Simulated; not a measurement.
# AlBW(010) (Cmcm bulk, slab 13 Å thick): simulated STM

The task: relax AlBW(010) (Cmcm bulk, slab 13 Å thick) and compute the vacuum tail of its states by energy, as an STM tip samples it.

Computed with an electronic-structure code (DFT PBE, scalar-relativistic, plane waves, PAW, unless a step's input says otherwise).

**1. Starting point**

Symmetry: Pmmn, No. 59, orthorhombic system. The conventional cell has a = 3.102 Å, b = 3.202 Å, c = 29.499 Å, α = 90.00°, β = 90.00°, γ = 90.00°. Al (site symmetry mm2) has 1 B at 2.28 Å as nearest neighbours. Around W (site symmetry mm2) lie 6 B at 2.35 to 2.37 Å and 4 Al at 2.70 Å. B (site symmetry mm2) is surrounded by 2 B at 1.84 Å and 1 Al at 2.28 Å and 6 W at 2.35 to 2.37 Å.

Coordinates:

```xyz
12
Lattice="3.1020 0.0000 0.0000 0.0000 3.2016 0.0000 0.0000 0.0000 29.4992" Properties=species:S:1:pos:R:3 pbc="T T T"
Al    2.3265    0.0000    8.5000
W     0.7755    1.6008   10.0219
B     2.3265    0.0000   10.7795
B     0.7755    0.0000   11.7668
W     2.3265    1.6008   12.5244
Al    0.7755    0.0000   14.0462
Al    2.3265    1.6008   15.4530
W     0.7755    0.0000   16.9748
B     2.3265    1.6008   17.7324
B     0.7755    1.6008   18.7197
W     2.3265    0.0000   19.4773
Al    0.7755    1.6008   20.9992
```

Slab cut from the bulk at the bulk's listed lattice constants, lower half held.

**2. Relaxing the atoms**

Contents of input.yaml:

```yaml
crystal:
  lattice:
    - [3.102, 0.0, 0.0]
    - [0.0, 3.2016, 0.0]
    - [0.0, 0.0, 29.4991790932]
  atoms:
    - { symbol: Al, position: [0.75, 0.0, 0.2881436115] }
    - { symbol: W, position: [0.25, 0.5, 0.3397335816] }
    - { symbol: B, position: [0.75, 0.0, 0.3654154218] }
    - { symbol: B, position: [0.25, 0.0, 0.398884798] }
    - { symbol: W, position: [0.75, 0.5, 0.4245666383] }
    - { symbol: Al, position: [0.25, 0.0, 0.4761566084] }
    - { symbol: Al, position: [0.75, 0.5, 0.5238433916] }
    - { symbol: W, position: [0.25, 0.0, 0.5754333617] }
    - { symbol: B, position: [0.75, 0.5, 0.601115202] }
    - { symbol: B, position: [0.25, 0.5, 0.6345845782] }
    - { symbol: W, position: [0.75, 0.0, 0.6602664184] }
    - { symbol: Al, position: [0.25, 0.5, 0.7118563885] }
basis:
  ecutwfc: 420
  fft_grid_basis: typed
kpoints:
  mp_grid: { grid: [8, 8, 1] }
hamiltonian:
  xc: pbe
scf:
  occupations: { method: gaussian, width: 0.1 }
output:
  forces: true
  eigenvalues: true
efield:
  axis: 3
  dipole_correction: true
  ramp_width: 0.04
relax:
  adjacent_minimum: "off"
  f_tol: 0.04
  max_steps: 40
  constraints: [{ sites: [0, 1, 2, 3, 4, 5] }]
```

Command:

```console
$ dft run input.yaml --threads 1 --pin off --max-ram 2211MiB --backend cpu --events-out ev --progress --plain --runs-dir out
```

Standard output:

```text
Warning: RAYON_NUM_THREADS=1 ignored (pool sized by the plan → 1); use --threads N
Engine: dft, aarch64-unknown-linux-gnu
Pseudopotentials: kind: paw
Pseudopotential: Al, paw, valence charge 3, recommended cutoff 420 eV (normal), Al.paw
Pseudopotential: W, paw, valence charge 14, recommended cutoff 420 eV (normal), W.paw
Pseudopotential: B, paw, valence charge 3, recommended cutoff 420 eV (normal), B.paw
Functional definition: PBE
  parameter kappa = 0.804
  parameter beta = 0.06672455060314922
  exchange = pbe_x(kappa = kappa, mu = beta*pi^2/3)
  correlation = pbe_c(beta = beta)
Crystal: 12 atoms, lattice volume = 292.967 Å³
Basis set: ecut = 420 eV, 5767 PW (Γ), exchange–correlation on 48×48×400 points (8 copies of the dense FFT grid, shifted against one another)
Bands: 52, of which v1, the nominal top of the filled ones, is band 40 counted from 1 (39 counted from 0)
Symmetry: 4 space group operations
k-points: 25 of 64
Non-local potential: Al, projectors of the file, l = 0: 2, l = 1: 2, l = 2: 1
Non-local potential: W, projectors of the file, l = 0: 3, l = 1: 2, l = 2: 2, l = 3: 1
Non-local potential: B, projectors of the file, l = 0: 2, l = 1: 2, l = 2: 1
PAW form: soft (Blöchl's): semilocal exchange-correlation on the pseudo side does not see the compensation charge
PAW one-centre angular grid: Al, 110 points (default); XC on 64 Gauss nodes
PAW one-centre angular grid: W, 590 points (default); XC on 64 Gauss nodes
PAW one-centre angular grid: B, 110 points (default); XC on 64 Gauss nodes
Initial density: superposition of atomic densities (neutral atoms: chi_scale 0, normalization atom), corrected by the library's trained network
Initial wavefunctions: pseudopotential atomic-orbital guess
Functional: x = pbe(κ = 0.804, μ = 0.2195149727645171), c = pbe(β = 0.06672455060314922)
SCF iter   1: F=—  HF=-44314.135654 eV  |F-HF|=—  |Δ(HF+E_count)|=         —  Δρ=4.01e-3  dr2=9.41e-2  ethr=1.77e-3  p=0.000 e·Å  D=8.75e-14 V/Å  ΔV_dip=-0.00 eV  dr2_dipole=1.85e-7  V_vac-E_F(+/−)=3.53/3.53 eV  ⟨swp⟩=12.6  Hψ=7337  notcnv=0
efield: sawtooth ramp at fractional position 0.9800 (placed from the atoms, in the widest stretch of the axis that holds none; the zero of the levels goes with the place), width 0.0400; the density the first Hamiltonian is built on has a dipole p = 0.000 e·Å; the dipole correction subtracts the counter field D = 8.75e-14 V/Å, which shifts the + side's vacuum level by -0.00 eV against the − side's; the planar-averaged density in the ramp window peaks in size at 2.9e-6 e/Å³
preconditioner: auto → LDOS  [metal: Δε(μ)=0.028 eV  Ē_g=7.159 eV  σ=0.100 eV  W_gap=0.16  n_scr=56 (ndim 8)  ℏωp=15.0 eV  f_vac=0.454  D(μ)=4.17/eV (n_scr^D=14)  β→1.0]
SCF iter   2: F=—  HF=-44314.127692 eV  |F-HF|=—  |Δ(HF+E_count)|=   7.96e-3  Δρ=1.46e-3  dr2=1.36e-2  ethr=1.18e-4  p=-0.000 e·Å  D=-1.29e-5 V/Å  ΔV_dip=0.00 eV  dr2_dipole=3.15e-8  V_vac-E_F(+/−)=3.32/3.32 eV  ⟨swp⟩=2.6  Hψ=2584  notcnv=0  defer=52
SCF iter   3: F=—  HF=-44314.125433 eV  |F-HF|=—  |Δ(HF+E_count)|=   2.26e-3  Δρ=5.14e-4  dr2=3.76e-3  ethr=1.70e-5  p=-0.000 e·Å  D=-4.32e-6 V/Å  ΔV_dip=0.00 eV  dr2_dipole=6.36e-8  V_vac-E_F(+/−)=3.29/3.29 eV  ⟨swp⟩=3.0  Hψ=2507  notcnv=0  defer=52
SCF iter   4: F=—  HF=-44314.124875 eV  |F-HF|=—  |Δ(HF+E_count)|=   5.58e-4  Δρ=1.66e-4  dr2=1.64e-4  ethr=4.70e-6  p=-0.000 e·Å  D=-1.68e-6 V/Å  ΔV_dip=0.00 eV  dr2_dipole=1.17e-8  V_vac-E_F(+/−)=3.27/3.27 eV  ⟨swp⟩=2.2  Hψ=1810  notcnv=0  defer=52
iter 5 did not close the SCF: its close was put off for the readings that it lacked (scf_convergence_deferred on its scf_iter line)
SCF iter   5: F=-44314.124866 eV  HF=-44314.124869 eV  |F-HF|=2.38e-6  |Δ(HF+E_count)|=   6.65e-6  Δρ=3.83e-5  dr2=1.49e-5  ethr=2.05e-7  p=-0.000 e·Å  D=-5.06e-7 V/Å  ΔV_dip=0.00 eV  dr2_dipole=6.41e-10  V_vac-E_F(+/−)=3.25/3.25 eV  ⟨swp⟩=2.5  Hψ=2325  notcnv=0  defer=46
SCF iter   6: F=-44314.124870 eV  HF=-44314.124871 eV  |F-HF|=9.68e-7  |Δ(HF+E_count)|=   2.22e-6  Δρ=1.74e-5  dr2=2.52e-6  ethr=1.87e-8  p=-0.000 e·Å  D=-3.06e-8 V/Å  ΔV_dip=0.00 eV  dr2_dipole=2.10e-13  V_vac-E_F(+/−)=3.25/3.25 eV  ⟨swp⟩=15.3  Hψ=6935  notcnv=0
SCF 1 converged in 6 iterations: F = -44314.124870 eV  dr2 = 2.52e-6
relax step   1: F+E_penalty+E_count = -44314.12486991 eV  Δ(F+E_penalty+E_count) = +0.000e0 eV  max|allowed force component| = 4.981e-1 eV/Å  Δτ_max = 0.0000 Å  (6 SCF iters, dr2 threshold 4.00e-5 eV, accepted)
Initial density: handed on by an earlier stage of this run
Initial wavefunctions: those handed on with the density
iter 1 solved again at ethr=4.05e-4 eV; its pass at ethr=3.10e-3 eV (dr2=3.24e-1 eV) is discarded
SCF iter   1: F=—  HF=-44314.173554 eV  |F-HF|=—  |Δ(HF+E_count)|=         —  Δρ=2.82e-3  dr2=3.45e-1  ethr=4.05e-4  p=-0.000 e·Å  D=-1.82e-7 V/Å  ΔV_dip=0.00 eV  dr2_dipole=1.74e-1  V_vac-E_F(+/−)=3.26/3.26 eV  ⟨swp⟩=2.1  Hψ=4458  notcnv=0  defer=90
efield: sawtooth ramp at fractional position 0.9800 (handed on by an earlier solve), width 0.0400; the density the first Hamiltonian is built on has a dipole p = -0.000 e·Å; the dipole correction subtracts the counter field D = -1.82e-7 V/Å, which shifts the + side's vacuum level by +0.00 eV against the − side's; the planar-averaged density in the ramp window peaks in size at 8.8e-7 e/Å³
preconditioner: auto → LDOS  [metal: Δε(μ)=0.035 eV  Ē_g=7.144 eV  σ=0.100 eV  W_gap=0.19  n_scr=56 (ndim 8)  ℏωp=15.0 eV  f_vac=0.451  D(μ)=4.68/eV (n_scr^D=14)  β→1.0]
SCF iter   2: F=—  HF=-44314.160928 eV  |F-HF|=—  |Δ(HF+E_count)|=   1.26e-2  Δρ=1.39e-3  dr2=3.01e-2  ethr=4.05e-4  p=-0.008 e·Å  D=-4.90e-3 V/Å  ΔV_dip=0.14 eV  dr2_dipole=4.48e-3  V_vac-E_F(+/−)=3.39/3.24 eV  ⟨swp⟩=2.1  Hψ=1739  notcnv=0  defer=90
SCF iter   3: F=—  HF=-44314.159031 eV  |F-HF|=—  |Δ(HF+E_count)|=   1.90e-3  Δρ=1.08e-3  dr2=1.59e-2  ethr=3.76e-5  p=-0.010 e·Å  D=-5.91e-3 V/Å  ΔV_dip=0.17 eV  dr2_dipole=2.42e-7  V_vac-E_F(+/−)=3.41/3.24 eV  ⟨swp⟩=2.8  Hψ=2351  notcnv=0  defer=90
SCF iter   4: F=—  HF=-44314.155862 eV  |F-HF|=—  |Δ(HF+E_count)|=   3.17e-3  Δρ=1.54e-4  dr2=4.25e-4  ethr=1.98e-5  p=-0.010 e·Å  D=-6.27e-3 V/Å  ΔV_dip=0.18 eV  dr2_dipole=3.27e-5  V_vac-E_F(+/−)=3.42/3.24 eV  ⟨swp⟩=2.5  Hψ=2155  notcnv=0  defer=90
SCF iter   5: F=—  HF=-44314.155569 eV  |F-HF|=—  |Δ(HF+E_count)|=   2.92e-4  Δρ=5.57e-5  dr2=4.95e-5  ethr=5.31e-7  p=-0.011 e·Å  D=-6.65e-3 V/Å  ΔV_dip=0.20 eV  dr2_dipole=2.78e-6  V_vac-E_F(+/−)=3.44/3.24 eV  ⟨swp⟩=2.7  Hψ=2132  notcnv=0  defer=87
SCF iter   6: F=-44314.155568 eV  HF=-44314.155572 eV  |F-HF|=3.64e-6  |Δ(HF+E_count)|=   2.63e-6  Δρ=1.93e-5  dr2=5.38e-6  ethr=1.94e-8  p=-0.011 e·Å  D=-6.97e-3 V/Å  ΔV_dip=0.21 eV  dr2_dipole=2.66e-7  V_vac-E_F(+/−)=3.45/3.24 eV  ⟨swp⟩=17.9  Hψ=7304  notcnv=0
SCF 2 converged in 6 iterations: F = -44314.155568 eV  dr2 = 5.38e-6
relax step   2: F+E_penalty+E_count = -44314.15556832 eV  Δ(F+E_penalty+E_count) = -3.070e-2 eV  max|allowed force component| = 1.923e-1 eV/Å  Δτ_max = 0.1015 Å  (6 SCF iters, dr2 threshold 1.55e-5 eV, accepted)
SCF iter   1: F=—  HF=-44314.162326 eV  |F-HF|=—  |Δ(HF+E_count)|=         —  Δρ=1.16e-3  dr2=2.90e-2  ethr=6.23e-4  p=-0.011 e·Å  D=-6.97e-3 V/Å  ΔV_dip=0.21 eV  dr2_dipole=6.60e-3  V_vac-E_F(+/−)=3.45/3.24 eV  ⟨swp⟩=2.3  Hψ=2336  notcnv=0  defer=102
efield: sawtooth ramp at fractional position 0.9800 (handed on by an earlier solve), width 0.0400; the density the first Hamiltonian is built on has a dipole p = -0.011 e·Å; the dipole correction subtracts the counter field D = -6.97e-3 V/Å, which shifts the + side's vacuum level by +0.21 eV against the − side's; the planar-averaged density in the ramp window peaks in size at 6.3e-7 e/Å³
preconditioner: auto → LDOS  [metal: Δε(μ)=0.010 eV  Ē_g=7.123 eV  σ=0.100 eV  W_gap=0.06  n_scr=56 (ndim 8)  ℏωp=15.0 eV  f_vac=0.449  D(μ)=4.42/eV (n_scr^D=14)  β→1.0]
SCF iter   2: F=—  HF=-44314.159562 eV  |F-HF|=—  |Δ(HF+E_count)|=   2.76e-3  Δρ=5.15e-4  dr2=4.92e-3  ethr=3.63e-5  p=-0.015 e·Å  D=-9.19e-3 V/Å  ΔV_dip=0.27 eV  dr2_dipole=6.78e-4  V_vac-E_F(+/−)=3.51/3.24 eV  ⟨swp⟩=2.0  Hψ=2033  notcnv=0  defer=102
SCF iter   3: F=—  HF=-44314.159301 eV  |F-HF|=—  |Δ(HF+E_count)|=   2.60e-4  Δρ=3.15e-4  dr2=1.61e-3  ethr=6.15e-6  p=-0.016 e·Å  D=-9.83e-3 V/Å  ΔV_dip=0.29 eV  dr2_dipole=3.28e-6  V_vac-E_F(+/−)=3.53/3.24 eV  ⟨swp⟩=2.2  Hψ=1992  notcnv=0  defer=102
SCF iter   4: F=—  HF=-44314.158809 eV  |F-HF|=—  |Δ(HF+E_count)|=   4.92e-4  Δρ=6.43e-5  dr2=6.77e-5  ethr=2.01e-6  p=-0.016 e·Å  D=-1.01e-2 V/Å  ΔV_dip=0.30 eV  dr2_dipole=1.91e-6  V_vac-E_F(+/−)=3.54/3.24 eV  ⟨swp⟩=2.6  Hψ=1974  notcnv=0  defer=102
SCF iter   5: F=—  HF=-44314.158800 eV  |F-HF|=—  |Δ(HF+E_count)|=   8.56e-6  Δρ=2.36e-5  dr2=1.01e-5  ethr=8.46e-8  p=-0.017 e·Å  D=-1.03e-2 V/Å  ΔV_dip=0.30 eV  dr2_dipole=5.68e-7  V_vac-E_F(+/−)=3.54/3.24 eV  ⟨swp⟩=2.8  Hψ=2102  notcnv=0  defer=102
SCF iter   6: F=-44314.158800 eV  HF=-44314.158800 eV  |F-HF|=7.16e-7  |Δ(HF+E_count)|=   1.04e-8  Δρ=1.05e-5  dr2=1.52e-6  ethr=2.89e-9  p=-0.017 e·Å  D=-1.05e-2 V/Å  ΔV_dip=0.31 eV  dr2_dipole=2.40e-8  V_vac-E_F(+/−)=3.55/3.24 eV  ⟨swp⟩=16.8  Hψ=7295  notcnv=0
SCF 3 converged in 6 iterations: F = -44314.158800 eV  dr2 = 1.52e-6
relax step   3: F+E_penalty+E_count = -44314.15879968 eV  Δ(F+E_penalty+E_count) = -3.231e-3 eV  max|allowed force component| = 1.681e-1 eV/Å  Δτ_max = 0.0466 Å  (6 SCF iters, dr2 threshold 2.31e-6 eV, accepted)
[... 8 lines left out ...]
relax step   4: F+E_penalty+E_count = -44314.15993238 eV  Δ(F+E_penalty+E_count) = -1.133e-3 eV  max|allowed force component| = 4.503e-2 eV/Å  Δτ_max = 0.0146 Å  (5 SCF iters, dr2 threshold 4.21e-6 eV, accepted)
SCF iter   1: F=—  HF=-44314.160361 eV  |F-HF|=—  |Δ(HF+E_count)|=         —  Δρ=1.72e-4  dr2=3.03e-4  ethr=3.88e-6  p=-0.016 e·Å  D=-1.01e-2 V/Å  ΔV_dip=0.30 eV  dr2_dipole=9.44e-6  V_vac-E_F(+/−)=3.54/3.24 eV  ⟨swp⟩=2.0  Hψ=2265  notcnv=0
efield: sawtooth ramp at fractional position 0.9800 (handed on by an earlier solve), width 0.0400; the density the first Hamiltonian is built on has a dipole p = -0.016 e·Å; the dipole correction subtracts the counter field D = -1.01e-2 V/Å, which shifts the + side's vacuum level by +0.30 eV against the − side's; the planar-averaged density in the ramp window peaks in size at 9.2e-7 e/Å³
preconditioner: auto → LDOS  [metal: Δε(μ)=0.016 eV  Ē_g=7.132 eV  σ=0.100 eV  W_gap=0.09  n_scr=56 (ndim 8)  ℏωp=15.0 eV  f_vac=0.450  D(μ)=4.28/eV (n_scr^D=14)  β→1.0]
SCF iter   2: F=—  HF=-44314.160340 eV  |F-HF|=—  |Δ(HF+E_count)|=   2.14e-5  Δρ=1.15e-4  dr2=1.56e-4  ethr=3.79e-7  p=-0.017 e·Å  D=-1.02e-2 V/Å  ΔV_dip=0.30 eV  dr2_dipole=6.83e-8  V_vac-E_F(+/−)=3.54/3.24 eV  ⟨swp⟩=3.0  Hψ=2282  notcnv=0
SCF iter   3: F=—  HF=-44314.160315 eV  |F-HF|=—  |Δ(HF+E_count)|=   2.42e-5  Δρ=2.41e-5  dr2=1.09e-5  ethr=1.95e-7  p=-0.017 e·Å  D=-1.03e-2 V/Å  ΔV_dip=0.30 eV  dr2_dipole=4.58e-7  V_vac-E_F(+/−)=3.54/3.24 eV  ⟨swp⟩=2.5  Hψ=1926  notcnv=0
SCF iter   4: F=—  HF=-44314.160060 eV  |F-HF|=—  |Δ(HF+E_count)|=   2.56e-4  Δρ=5.37e-6  dr2=6.11e-7  ethr=1.36e-8  p=-0.017 e·Å  D=-1.03e-2 V/Å  ΔV_dip=0.30 eV  dr2_dipole=1.06e-7  V_vac-E_F(+/−)=3.54/3.24 eV  ⟨swp⟩=2.5  Hψ=1910  notcnv=0
SCF iter   5: F=-44314.160060 eV  HF=-44314.160060 eV  |F-HF|=2.12e-8  |Δ(HF+E_count)|=   7.06e-8  Δρ=1.54e-6  dr2=4.12e-8  ethr=1.25e-10  p=-0.017 e·Å  D=-1.03e-2 V/Å  ΔV_dip=0.30 eV  dr2_dipole=5.07e-9  V_vac-E_F(+/−)=3.54/3.24 eV  ⟨swp⟩=12.9  Hψ=6333  notcnv=0
SCF 5 converged in 5 iterations: F = -44314.160060 eV  dr2 = 4.12e-8
relax step   5: F+E_penalty+E_count = -44314.16005982 eV  Δ(F+E_penalty+E_count) = -1.274e-4 eV  max|allowed force component| = 4.940e-3 eV/Å  Δτ_max = 0.0037 Å  (5 SCF iters, accepted)
SCF converged after 5 iterations
Free energy (F): -44314.160060 eV
Harris-Foulkes:  -44314.160060 eV  (|F-HF|=2.12e-8)
Internal energy: -44314.138724 eV  (E = F + TS)
E sigma→0 (E₀):  -44314.149392 eV
Entropy (-TS):   -0.021336 eV (-1.778 meV/atom)
Fermi energy:    6.287208 eV
Dipole field:    D = -0.010377 V/Å  (p = -0.016800 e·Å, saw-weighted, corrected)
Work function:   Φ+ = 3.5448 eV   Φ− = 3.2387 eV
Levels:          The Fermi level and band energies are counted from a zero that moves with the ramp; work functions are not
--- Per-component energies (eV) ---
  E_band       = -1263.900460
  E_kinetic    = 2103.982970
  E_local      = -90909.817707  (includes V_loc(G=0)·N_el)
  E_nonlocal   = 87.192965
  E_hartree    = 44606.847633
  E_xc         = -1360.351626
  E_vxc        = -1230.472849  (∫ρ·V_xc dr)
  E_paw        = -36435.835751  (= ΣΔE_a)
  E_vpaw       = -528.563917  (= ΣTr[D̂ρ^β])
  E_aug_tail   = -0.000239  (compensation charges beyond the density's cutoff)
  E_efield     = 0.000087  (sawtooth field / dipole correction)
  E_vefield    = 0.021771  (∫n·V_field dr)
  E_ewald      = 37593.842944
  E_smearing   = -0.021336  (= −TS)
  E_closure    = -0.000000  (closes the sum)
  Σ components = -44314.160060   (vs F -44314.160060, Δ=0.00e0)
--- Forces (eV/Å), atoms counted from 1 ---
  atom   1  Al     0.00000000     0.00000000    -0.50122796
  atom   2  W      0.00000000     0.00000000     0.50331396
  atom   3  B      0.00000000     0.00000000     0.09811834
  atom   4  B      0.00000000     0.00000000    -0.45528833
  atom   5  W      0.00000000     0.00000000     0.03246934
  atom   6  Al     0.00000000     0.00000000     0.32006724
  atom   7  Al     0.00000000     0.00000000     0.00494013
  atom   8  W      0.00000000     0.00000000     0.00041493
  atom   9  B      0.00000000     0.00000000     0.00025164
  atom  10  B      0.00000000     0.00000000    -0.00288965
  atom  11  W      0.00000000     0.00000000    -0.00154038
  atom  12  Al     0.00000000     0.00000000     0.00135874
  max |Σ_I F_I| component: 1.20e-5 eV/Å
--- Band table (eV; the first three rows and the last of 25) ---
  k-point 0: bands = ["-68.0351", "-68.0255", "-67.9347", "-67.9154", "-32.4584", "-32.4496", "-32.3300", "-32.3144", "-32.2587", "-32.2339", "-32.2322", "-32.1974", "-32.1285", "-32.0958", "-32.0852", "-32.0718", "-7.4579", "-7.3380", "-4.7010", "-3.9745", "-2.6743", "-0.7752", "-0.3557", "1.1977", "1.6601", "1.6750", "1.7427", "1.7687", "1.7819", "1.9128", "1.9922", "2.1105", "2.2132", "3.5157", "5.9255", "6.2078", "6.3479", "6.3734", "6.5288", "6.6132", "6.6937", "6.8943", "7.1125", "7.3076", "7.3890", "7.4055", "7.5676", "8.2025", "8.7181", "9.2816", "9.4031", "9.7012"]
  k-point 1: bands = ["-68.0339", "-68.0243", "-67.9335", "-67.9142", "-32.4541", "-32.4454", "-32.3654", "-32.3495", "-32.2681", "-32.2551", "-32.2314", "-32.2286", "-32.1253", "-32.0927", "-32.0819", "-32.0685", "-7.2210", "-7.1089", "-4.4496", "-3.6857", "-2.5698", "-0.9830", "-0.3596", "0.9253", "1.0969", "1.6124", "1.6621", "1.6671", "1.9512", "2.0209", "2.1005", "2.6093", "2.7616", "3.6278", "5.0599", "5.4901", "5.6372", "5.6817", "6.3510", "6.4752", "6.5136", "6.6119", "7.0644", "7.1491", "7.4664", "7.7123", "8.1730", "8.3049", "8.6239", "8.8391", "9.2652", "9.5699"]
  k-point 2: bands = ["-68.0311", "-68.0214", "-67.9307", "-67.9113", "-32.4551", "-32.4418", "-32.4385", "-32.4267", "-32.3498", "-32.3124", "-32.2464", "-32.2200", "-32.1177", "-32.0852", "-32.0739", "-32.0607", "-6.5893", "-6.5030", "-3.7720", "-2.8893", "-2.3444", "-1.5250", "-0.3865", "0.6244", "0.6976", "1.3273", "1.3438", "1.3794", "1.9956", "2.1850", "2.3068", "3.0617", "3.5478", "3.7710", "4.0480", "4.6076", "5.0131", "5.1301", "5.3344", "5.4867", "6.4971", "6.5630", "6.7085", "7.1631", "7.3708", "7.6426", "7.8298", "7.9860", "8.9646", "9.2403", "9.4946", "9.5484"]
  k-point 24: bands = ["-68.0133", "-68.0038", "-67.9159", "-67.8966", "-32.5419", "-32.5165", "-32.5135", "-32.4999", "-32.4913", "-32.4645", "-32.4384", "-32.3977", "-32.2064", "-32.1892", "-32.1131", "-32.0983", "-3.9891", "-3.9768", "-3.9252", "-3.8799", "-0.1440", "-0.1365", "-0.0632", "0.0378", "0.5114", "0.5386", "0.5443", "0.5666", "1.8346", "1.8442", "3.1461", "3.2895", "3.3216", "3.4560", "4.1075", "4.1230", "4.1259", "4.1539", "6.7614", "6.7716", "6.8084", "6.8116", "8.6330", "8.6378", "8.7034", "8.7614", "9.0260", "9.0544", "9.1565", "9.1927", "9.7712", "9.9817"]
--- Relaxed structure (5 steps of the walk, 5 accepted, 0 SCFs on fresh bases) ---
  F+E_penalty+E_count = -44314.16005982 eV   max|allowed force component| = 4.940e-3 eV/Å
  atoms:
    - { symbol: Al, position: [0.75, 0.0, 0.28814361150000006] }
    - { symbol: W, position: [0.25000000000000006, 0.5, 0.3397335816] }
    - { symbol: B, position: [0.75, 0.0, 0.36541542180000003] }
    - { symbol: B, position: [0.25000000000000006, 0.0, 0.39888479800000004] }
    - { symbol: W, position: [0.75, 0.5, 0.4245666383000001] }
    - { symbol: Al, position: [0.25000000000000006, 0.0, 0.47615660840000007] }
    - { symbol: Al, position: [0.75, 0.5, 0.5246849559027925] }
    - { symbol: W, position: [0.25000000000000006, 0.0, 0.5769296573768845] }
    - { symbol: B, position: [0.75, 0.5, 0.6038223077217706] }
    - { symbol: B, position: [0.25000000000000006, 0.5, 0.6366831360507891] }
    - { symbol: W, position: [0.75, 0.0, 0.6616162166090978] }
    - { symbol: Al, position: [0.25000000000000006, 0.5, 0.7164460585731415] }
```

Wall time 5.5 min (1 thread of Arm Neoverse N1, shared host); peak memory 0.62 GiB.

Step by step:

| step | E - E(step 1) (eV/cell) | largest force component (eV/Å) |
| --- | --- | --- |
| 1 | 0.0000 | 0.4981 |
| 2 | -0.0307 | 0.1923 |
| 3 | -0.0339 | 0.1681 |
| 4 | -0.0351 | 0.0450 |
| 5 | -0.0352 | 0.0049 |

Step 1 is the start.

The cell repeats along c, and a dipole correction in the vacuum removes the field between the copies.

Atoms 1, 2, 3, 4, 5, 6, counted from 1, stay fixed.

From the log: work function 3.54 eV (top face), 3.24 eV (bottom face); dipole along +c -0.017 e·Å per cell.

(Part 1 of 2 ends here.)
